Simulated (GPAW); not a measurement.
# Sn (Fd-3m) in GPAW: settings compared

Aim: see how the results for Sn move with the level of theory and the settings. Levels: revPBE, PBE, RPBE+D3. Tasks: gruneisen, equation of state.

Program: GPAW 26.7.0. These are calculated values, not measurements. Logs are shortened: lines on timing, memory, paths and dates and some standing lists are left out, and cuts for length are marked. The log counts tension as positive stress, the text compression.

**1. Starting point**

Symmetry: Fd-3m, No. 227, cubic system. The conventional cell has a = 6.467 Å, b = 6.467 Å, c = 6.467 Å, α = 90.00°, β = 90.00°, γ = 90.00°. Sn (site symmetry -43m) is surrounded by 4 Sn at 2.80 Å.

This isn't the form of Sn at room conditions, which is tetragonal (white tin).

**2. Gruneisen, revPBE**

The input, run.py:

```python
import json
import numpy as np
from ase import Atoms
from ase.constraints import FixSymmetry
from ase.filters import FrechetCellFilter
from ase.io import read, write
from ase.optimize import BFGS
from phonopy import Phonopy
from phonopy.structure.atoms import PhonopyAtoms
from gpaw import GPAW, PW

atoms = read('Sn.xyz')

calc = GPAW(mode=PW(600),
            xc='revPBE',
            kpts={'size': (7, 7, 7), 'gamma': True},
            occupations={'name': 'fermi-dirac', 'width': 0.05},
            nbands=24,
            convergence={'density': 1e-06, 'eigenstates': 1e-09},
            maxiter=150,
            txt='gpaw.txt')
atoms.calc = calc
atoms.set_constraint(FixSymmetry(atoms))
BFGS(FrechetCellFilter(atoms), trajectory='relax.traj', logfile='-').run(fmax=0.005, steps=40)
atoms.set_constraint()
energy = atoms.get_potential_energy()
forces = atoms.get_forces()
stress = atoms.get_stress()
calc.write('gs.gpw')
write('result.traj', atoms)
print('Cell:', atoms.cell.cellpar().round(4))
print(atoms.get_scaled_positions().round(5))

def force_constants(scale):
    unit = PhonopyAtoms(symbols=atoms.get_chemical_symbols(), cell=atoms.cell[:] * scale**(1 / 3),
                        scaled_positions=atoms.get_scaled_positions())
    ph = Phonopy(unit, supercell_matrix=np.diag([1, 1, 1]), primitive_matrix=np.eye(3), symprec=1e-4)
    ph.generate_displacements(distance=0.01)
    forces = []
    for i, sc in enumerate(ph.supercells_with_displacements):
        a = Atoms(sc.symbols, cell=sc.cell, scaled_positions=sc.scaled_positions, pbc=True)
        c = GPAW(mode=PW(510),
                 xc='revPBE',
                 kpts={'size': (7, 7, 7), 'gamma': True},
                 occupations={'name': 'fermi-dirac', 'width': 0.05},
                 nbands=24,
                 convergence={'density': 1e-06, 'eigenstates': 1e-09},
                 maxiter=150,
                 txt=f'disp-{scale:.3f}-{i:02d}.txt')
        a.calc = c
        f = a.get_forces()
        forces.append(f - f.mean(axis=0))
        print(f'displacement {i}: drift', f.mean(axis=0).round(5), flush=True)
    ph.forces = forces
    ph.produce_force_constants()
    ph.symmetrize_force_constants()
    return ph

qpoints = [[0.0, 0.0, 0.0]]
results = {}
for scale in [0.99, 1.0, 1.01]:
    ph = force_constants(scale)
    ph.run_qpoints(qpoints)
    nu = ph.qpoints.frequencies * 33.35641  # THz to cm^-1
    results[f'{scale:.3f}'] = nu.tolist()
    for qp, f in zip(qpoints, nu):
        print(scale, np.round(qp, 4), f.round(2))

lo, mid, hi = (np.array(results[x]) for x in ('0.990', '1.000', '1.010'))
gamma = np.where(abs(mid) > 5, -(hi - lo) / (np.log(1.01 / 0.99) * np.where(abs(mid) > 5, mid, 1)), 0)
results['gamma'] = gamma.tolist()
print('Mode Grueneisen parameters:')
print(gamma.round(3))
json.dump(results, open('phonons.json', 'w'))
```

The input, Sn.xyz:

```xyz
2
Lattice="0.0000000000 3.2333428000 3.2333428000 3.2333428000 0.0000000000 3.2333428000 3.2333428000 3.2333428000 0.0000000000" Properties=species:S:1:pos:R:3 pbc="T T T"
Sn     4.8500142000      4.8500142000      4.8500142000
Sn     3.2333428000      3.2333428000      3.2333428000
```

Potentials or basis: the program's PAW data sets (release 1.2.1) made for this functional, pw.

Command:

```sh
$ OMP_NUM_THREADS=1 python run.py
```

gpaw.txt:

```text
__  _  _
 | _ |_)|_||  |
 |__||  | ||/\| - 26.7.0

Input parameters:
  mode=PW(ecut=600.0),
  convergence={'density': 1e-06, 'eigenstates': 1e-09},
  kpts=MonkhorstPack(size=(7, 7, 7), gamma=True),
  maxiter=150,
  nbands=24,
  occupations=Occupations(name='fermi-dirac', width=0.05),
  xc=XC(name='revPBE')

Diagonalizing LCAO Hamiltonian
Converting LCAO to pw mode

            Sn

       Sn

Atoms  # Å, Bohr magnetons
|   | symbol |        x |        y |        z |    initial magnetic moments |
|---|--------|----------|----------|----------|-----------------------------|
| 0 |     Sn | 4.850014 | 4.850014 | 4.850014 | ( 0.0000,  0.0000,  0.0000) |
| 1 |     Sn | 3.233343 | 3.233343 | 3.233343 | ( 0.0000,  0.0000,  0.0000) |

Unit cell  # Å
| periodic |        x |        y |        z |  lengths |    angles |
|----------|----------|----------|----------|----------|-----------|
|      yes | 0.000000 | 3.233343 | 3.233343 | 4.572637 | 60.000000 |
|      yes | 3.233343 | 0.000000 | 3.233343 | 4.572637 | 60.000000 |
|      yes | 3.233343 | 3.233343 | 0.000000 | 4.572637 | 60.000000 |

Number of symmetries: 24
Symmetry operations  # r_c * U_cc + t_c -> r_c
|    | kind |            matrix            |
|----|------|------------------------------|
|  0 |  E   |  1, 0, 0,  0, 1, 0,  0, 0, 1 |
|  1 |  σ   |  1, 0, 0,  0, 0, 1,  0, 1, 0 |
|  2 |  σ   |  1, 0,-1,  0, 1,-1,  0, 0,-1 |
|  3 |  C3  |  1, 0,-1,  0, 0,-1,  0, 1,-1 |
|  4 |  C3  |  1,-1, 0,  0,-1, 1,  0,-1, 0 |
|  5 |  σ   |  1,-1, 0,  0,-1, 0,  0,-1, 1 |
|  6 |  σ   |  0, 1, 0,  1, 0, 0,  0, 0, 1 |
|  7 |  C3  |  0, 1, 0,  0, 0, 1,  1, 0, 0 |
|  8 |  C2  |  0, 1,-1,  1, 0,-1,  0, 0,-1 |
|  9 |  S4  |  0, 1,-1,  0, 0,-1,  1, 0,-1 |
| 10 |  C3  |  0, 0, 1,  1, 0, 0,  0, 1, 0 |
| 11 |  σ   |  0, 0, 1,  0, 1, 0,  1, 0, 0 |
| 12 |  S4  |  0, 0,-1,  1, 0,-1,  0, 1,-1 |
| 13 |  C3  |  0, 0,-1,  0, 1,-1,  1, 0,-1 |
| 14 |  S4  |  0,-1, 1,  1,-1, 0,  0,-1, 0 |
| 15 |  C2  |  0,-1, 1,  0,-1, 0,  1,-1, 0 |
| 16 |  C3  |  0,-1, 0,  1,-1, 0,  0,-1, 1 |
| 17 |  S4  |  0,-1, 0,  0,-1, 1,  1,-1, 0 |
| 18 |  S4  | -1, 1, 0, -1, 0, 1, -1, 0, 0 |
| 19 |  C3  | -1, 1, 0, -1, 0, 0, -1, 0, 1 |
| 20 |  C3  | -1, 0, 1, -1, 1, 0, -1, 0, 0 |
| 21 |  S4  | -1, 0, 1, -1, 0, 0, -1, 1, 0 |
[... 185 lines left out ...]
            Sn

       Sn

Atoms  # Å, Bohr magnetons
|   | symbol |        x |        y |        z |    initial magnetic moments |
|---|--------|----------|----------|----------|-----------------------------|
| 0 |     Sn | 4.883433 | 4.883433 | 4.883433 | ( 0.0000,  0.0000,  0.0000) |
| 1 |     Sn | 3.255622 | 3.255622 | 3.255622 | ( 0.0000,  0.0000,  0.0000) |

Unit cell  # Å
| periodic |        x |        y |        z |  lengths |    angles |
|----------|----------|----------|----------|----------|-----------|
|      yes | 0.000000 | 3.255622 | 3.255622 | 4.604145 | 60.000000 |
|      yes | 3.255622 | 0.000000 | 3.255622 | 4.604145 | 60.000000 |
|      yes | 3.255622 | 3.255622 | 0.000000 | 4.604145 | 60.000000 |

Number of symmetries: 24
Symmetry operations  # r_c * U_cc + t_c -> r_c
|    | kind |            matrix            |
|----|------|------------------------------|
|  0 |  E   |  1, 0, 0,  0, 1, 0,  0, 0, 1 |
|  1 |  σ   |  1, 0, 0,  0, 0, 1,  0, 1, 0 |
|  2 |  σ   |  1, 0,-1,  0, 1,-1,  0, 0,-1 |
|  3 |  C3  |  1, 0,-1,  0, 0,-1,  0, 1,-1 |
|  4 |  C3  |  1,-1, 0,  0,-1, 1,  0,-1, 0 |
|  5 |  σ   |  1,-1, 0,  0,-1, 0,  0,-1, 1 |
|  6 |  σ   |  0, 1, 0,  1, 0, 0,  0, 0, 1 |
|  7 |  C3  |  0, 1, 0,  0, 0, 1,  1, 0, 0 |
|  8 |  C2  |  0, 1,-1,  1, 0,-1,  0, 0,-1 |
|  9 |  S4  |  0, 1,-1,  0, 0,-1,  1, 0,-1 |
| 10 |  C3  |  0, 0, 1,  1, 0, 0,  0, 1, 0 |
| 11 |  σ   |  0, 0, 1,  0, 1, 0,  1, 0, 0 |
| 12 |  S4  |  0, 0,-1,  1, 0,-1,  0, 1,-1 |
| 13 |  C3  |  0, 0,-1,  0, 1,-1,  1, 0,-1 |
| 14 |  S4  |  0,-1, 1,  1,-1, 0,  0,-1, 0 |
| 15 |  C2  |  0,-1, 1,  0,-1, 0,  1,-1, 0 |
| 16 |  C3  |  0,-1, 0,  1,-1, 0,  0,-1, 1 |
| 17 |  S4  |  0,-1, 0,  0,-1, 1,  1,-1, 0 |
| 18 |  S4  | -1, 1, 0, -1, 0, 1, -1, 0, 0 |
| 19 |  C3  | -1, 1, 0, -1, 0, 0, -1, 0, 1 |
| 20 |  C3  | -1, 0, 1, -1, 1, 0, -1, 0, 0 |
| 21 |  S4  | -1, 0, 1, -1, 0, 0, -1, 1, 0 |
[... 110 lines left out ...]
SCF iterations
|iter     | |      energy | eigst |  dens |
|---------|-|-------------|-------|-------|
|iter:   1| |   -7.510046 | -1.36 |       |
|iter:   2| |   -7.507120 | -3.41 | -2.09 |
|iter:   3| |   -7.491121 | -3.53 | -2.13 |
|iter:   4| |   -7.491068 | -4.40 | -2.83 |
|iter:   5| |   -7.491217c| -4.64 | -3.21 |
|iter:   6| |   -7.491211c| -6.62 | -4.17 |
|iter:   7| |   -7.491211c| -7.59 | -4.57 |
|iter:   8| |   -7.491211c| -9.22c| -5.50 |
|iter:   9| |   -7.491211c| -9.60c| -5.95 |
|iter:  10| |   -7.491211c|-10.21c| -6.62c|

Converged in 10 steps
Energy contributions relative to reference atoms: (reference = -336034.170368)

Energy contributions:
  Kinetic:          11.491010
  Coulomb:         -10.619431
  Zero:              0.018346
  External:          0.000000
  Xc:               -8.380262
  Entropy:          -0.001748
  Spinorbit:         0.000000
  ----------------------------
  Free energy:      -7.492085
  Extrapolated:     -7.491211

dipole moment: (4.461571, 4.461571, 4.461571)  # |e|*Ang

Fermi level: 4.940
Eigenvalues  # (at kpt = [0.000, 0.000, 0.000])
| band index |      eig [eV] | occ [0-2] |
|------------|---------------|-----------|
|          0 |       -16.740 |     2.000 |
|        ... |               |           |
|          4 |       -16.684 |     2.000 |
|          5 |       -16.382 |     2.000 |
|          6 |       -16.382 |     2.000 |
|          7 |       -16.382 |     2.000 |
|          8 |       -16.377 |     2.000 |
|          9 |       -16.377 |     2.000 |
[... 13 lines left out ...]
No gap
No difference between direct/indirect transitions

Stress tensor  # eV/Ang^3
|         x |         y |         z |
|-----------|-----------|-----------|
| -0.021744 | -0.000000 |  0.000000 |
| -0.000000 | -0.021744 | -0.000000 |
|  0.000000 | -0.000000 | -0.021744 |

Forces  # eV/Ang
|        x |        y |       z |
|----------|----------|---------|
|  0.00000 | -0.00000 | 0.00000 |  # Sn   0
| -0.00000 |  0.00000 | 0.00000 |  # Sn   1

Interpolating wave functions to new cell

            Sn

       Sn

Atoms  # Å, Bohr magnetons
|   | symbol |        x |        y |        z |    initial magnetic moments |
|---|--------|----------|----------|----------|-----------------------------|
| 0 |     Sn | 5.004128 | 5.004128 | 5.004128 | ( 0.0000,  0.0000,  0.0000) |
| 1 |     Sn | 3.336085 | 3.336085 | 3.336085 | ( 0.0000,  0.0000,  0.0000) |

Unit cell  # Å
| periodic |        x |         y |         z |  lengths |    angles |
|----------|----------|-----------|-----------|----------|-----------|
|      yes | 0.000000 |  3.336085 |  3.336085 | 4.717937 | 60.000000 |
|      yes | 3.336085 | -0.000000 |  3.336085 | 4.717937 | 60.000000 |
|      yes | 3.336085 |  3.336085 | -0.000000 | 4.717937 | 60.000000 |
[... 193 lines left out ...]
No gap
No difference between direct/indirect transitions

Stress tensor  # eV/Ang^3
|         x |         y |         z |
|-----------|-----------|-----------|
| -0.002495 |  0.000000 |  0.000000 |
|  0.000000 | -0.002495 |  0.000000 |
|  0.000000 |  0.000000 | -0.002495 |

Forces  # eV/Ang
|       x |        y |        z |
|---------|----------|----------|
| 0.00000 | -0.00000 |  0.00000 |  # Sn   0
| 0.00000 | -0.00000 | -0.00000 |  # Sn   1

Interpolating wave functions to new cell

            Sn

       Sn

Atoms  # Å, Bohr magnetons
|   | symbol |        x |        y |        z |    initial magnetic moments |
|---|--------|----------|----------|----------|-----------------------------|
| 0 |     Sn | 5.021369 | 5.021369 | 5.021369 | ( 0.0000,  0.0000,  0.0000) |
| 1 |     Sn | 3.347579 | 3.347579 | 3.347579 | ( 0.0000,  0.0000,  0.0000) |

Unit cell  # Å
| periodic |        x |         y |         z |  lengths |    angles |
|----------|----------|-----------|-----------|----------|-----------|
|      yes | 0.000000 |  3.347579 |  3.347579 | 4.734192 | 60.000000 |
|      yes | 3.347579 | -0.000000 |  3.347579 | 4.734192 | 60.000000 |
|      yes | 3.347579 |  3.347579 | -0.000000 | 4.734192 | 60.000000 |
[... 357 lines left out ...]
convergence criteria:
- Maximum integral of absolute [dens]ity change: 1e-06 electrons / valence electron
- Maximum integral of absolute [eigenst]ate change: 1e-09 eV^2 / valence electron
- Maximum [total energy] change in last 3 cyles: 0.0005 eV / valence electron
maximum number of iterations: 150

SCF iterations
|iter     | |      energy | eigst |  dens |
|---------|-|-------------|-------|-------|
|iter:   1| |   -7.552328 | -3.65 |       |
|iter:   2| |   -7.552314 | -5.61 | -3.25 |
|iter:   3| |   -7.552238c| -5.81 | -3.28 |
|iter:   4| |   -7.552237c| -6.68 | -3.99 |
|iter:   5| |   -7.552236c| -6.93 | -4.36 |
|iter:   6| |   -7.552236c| -8.90 | -5.29 |
|iter:   7| |   -7.552236c| -9.92c| -5.72 |
|iter:   8| |   -7.552236c|-10.76c| -6.60c|

Converged in 8 steps
Energy contributions relative to reference atoms: (reference = -336034.170368)

Energy contributions:
  Kinetic:           6.488838
  Coulomb:          -6.781444
  Zero:              0.018644
  External:          0.000000
  Xc:               -7.276627
  Entropy:          -0.003293
  Spinorbit:         0.000000
  ----------------------------
  Free energy:      -7.553883
  Extrapolated:     -7.552236

dipole moment: (4.349983, 4.349983, 4.349983)  # |e|*Ang

Fermi level: 4.049
Eigenvalues  # (at kpt = [0.000, 0.000, 0.000])
| band index |      eig [eV] | occ [0-2] |
|------------|---------------|-----------|
|          0 |       -17.389 |     2.000 |
|        ... |               |           |
|          4 |       -17.343 |     2.000 |
|          5 |       -17.104 |     2.000 |
|          6 |       -17.104 |     2.000 |
|          7 |       -17.103 |     2.000 |
|          8 |       -17.103 |     2.000 |
|          9 |       -17.103 |     2.000 |
[... 16 lines left out ...]
Stress tensor  # eV/Ang^3
|         x |         y |         z |
|-----------|-----------|-----------|
| -0.000005 | -0.000000 | -0.000000 |
| -0.000000 | -0.000005 | -0.000000 |
| -0.000000 | -0.000000 | -0.000005 |

Forces  # eV/Ang
|        x |        y |        z |
|----------|----------|----------|
| -0.00000 | -0.00000 | -0.00000 |  # Sn   0
| -0.00000 | -0.00000 |  0.00000 |  # Sn   1

# Writing to gs.gpw (mode='')
```

It took 4.9 min on 1 thread of Intel Xeon Platinum 8375C at 2.90GHz (Ice Lake), shared host; peak memory 0.47 GiB.

What came out:

```yaml
Free_energy: -7.5539 eV
Relaxed_volume: 37.57 Å³/atom
Relaxed_cell: a = 4.736 Å, b = 4.736 Å, c = 4.736 Å, α = 60.00°, β = 60.00°, γ = 60.00°
Space_group_after_relaxing_to_0.05_Å: Fd-3m (No. 227)
Pressure_after_relaxing: 0.0 GPa
Band_gap_on_the_k_mesh: none (metal or under the smearing width)
Highest_phonon_frequency_at_Γ: 166 cm⁻¹
```

Final structure:
```
CELL_PARAMETERS angstrom
0.00000 3.34918 3.34918
3.34918 0.00000 3.34918
3.34918 3.34918 0.00000
ATOMIC_POSITIONS crystal
Sn 0.75000 0.75000 0.75000
Sn 0.50000 0.50000 0.50000
```

Levels at points of the mesh, in eV from the Fermi level:
| k point | band 12 | band 13 | band 14 | band 15 | band 16 | band 17 |
| --- | --- | --- | --- | --- | --- | --- |
| (0.00, 0.00, 0.00) | -1.09 | 0.18 | 0.18 | 0.18 | 2.24 | 2.24 |

Phonon frequencies in cm⁻¹ (negative: imaginary):
```
              q point        frequencies
(0.000, 0.000, 0.000)  0 0 0 166 166 166
```

Mode Grüneisen parameters of phonons at Γ, in order of frequency: 2.21, 2.21, 2.21

Caveat: the cutoff is short for stress and forces, so pressures can be off by a GPa or more; the density grid can change from cell to cell, which puts small steps into energies and stress.

**3. Equation of state, PBE**

The input, run.py:

```python
from ase.eos import EquationOfState
from ase.io import Trajectory, read
from ase.units import GPa
from gpaw import GPAW

atoms = read('Sn.xyz')

traj = Trajectory('eos.traj', 'w')
volumes, energies = [], []
for x in [0.94, 0.96, 0.98, 1.0, 1.02, 1.04, 1.06]:
    a = atoms.copy()
    a.set_cell(atoms.cell * x**(1 / 3), scale_atoms=True)
    calc = GPAW(mode='fd',
                h=0.16,
                xc='PBE',
                kpts={'size': (6, 6, 6), 'gamma': True},
                occupations={'name': 'fermi-dirac', 'width': 0.05},
                nbands=24,
                convergence={'density': 1e-05, 'energy': 1e-05},
                maxiter=150,
                txt=f'eos-{x:.2f}.txt')
    a.calc = calc
    energies.append(a.get_potential_energy(force_consistent=True))
    volumes.append(a.get_volume())
    calc.write(f'eos-{x:.2f}.gpw')
    traj.write(a)
    print(f'{x:.2f} {volumes[-1]:10.4f} A^3 {energies[-1]:14.6f} eV', flush=True)

v0, e0, B = EquationOfState(volumes, energies, eos='birchmurnaghan').fit()
print(f'V0 = {v0:.4f} A^3, E0 = {e0:.6f} eV, B0 = {B / GPa:.2f} GPa')
```

Sn.xyz is that of step 2.

Potentials or basis: GPAW PAW data sets (gpaw-data 1.2.1), fd.

Command:

```sh
$ OMP_NUM_THREADS=1 python run.py
```

Wall time 4.6 min (1 thread of AMD EPYC 7B13 (Zen 3), shared host); peak memory 0.78 GiB.

It converged, with:

```
Equilibrium volume : 36.82 Å³/atom (rough: see the caveat)
Bulk modulus       : 37 GPa (rough)
```

Energy against volume, from the lowest point:
```csv
volume (Å³/atom),energy (meV/atom)
31.775,101.40
32.451,72.37
33.127,48.83
33.803,30.23
34.479,16.23
35.155,6.33
35.831,0.00
```

Caveat: the minimum lies near or beyond the end of the volumes run.

[end of part 1 of 2]
